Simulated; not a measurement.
A run of the program:

input.yaml

```yaml
crystal:
  lattice:
    - [0.0, 2.9335, 2.9335]
    - [2.9335, 0.0, 2.9335]
    - [2.9335, 2.9335, 0.0]
  atoms:
    - { symbol: Yb, position: [0.0, 0.0, 0.0], spin: 1.0 }
    - { symbol: Se, position: [0.5, 0.5, 0.5] }
kpoints:
  mp_grid: { grid: [8, 8, 8] }
  band_path:
    path:
      - [0.0, 0.0, 0.0]
      - [0.5, 0.0, 0.5]
      - [0.5, 0.25, 0.75]
      - [0.375, 0.375, 0.75]
      - [0.0, 0.0, 0.0]
      - [0.5, 0.5, 0.5]
      - [0.625, 0.25, 0.625]
      - [0.5, 0.25, 0.75]
    npoints: 12
scf:
  occupations: { method: fermi_dirac, width: 0.05 }
hamiltonian:
  xc: pbesol
  pseudopotentials:
    kind: all_electron
    lapw: { basis_error: 0.001 }
    relativity: none
magnetization:
  spin_polarized: true
output:
  forces: true
  stress: true
  eigenvalues: true
```

Potentials or basis: all-electron LAPW, non-relativistic.

Launch:

```console
$ dft run input.yaml --threads 2 --pin off --max-ram 6144MiB --backend cpu --events-out ev --progress --plain --runs-dir out
```

Hardware: 2 threads of Intel(R) Xeon(R) Platinum 8259CL CPU @ 2.50GHz (Skylake/Cascade Lake) (shared host).

Task: How long does it take, and how much memory?

Result: Wall time 26 s on 2 threads of Intel(R) Xeon(R) Platinum 8259CL CPU @ 2.50GHz (Skylake/Cascade Lake), with other jobs on the host, peak memory 0.49 GiB. Counts: scf iterations 14, plane waves 339, k points 29, bands 39.
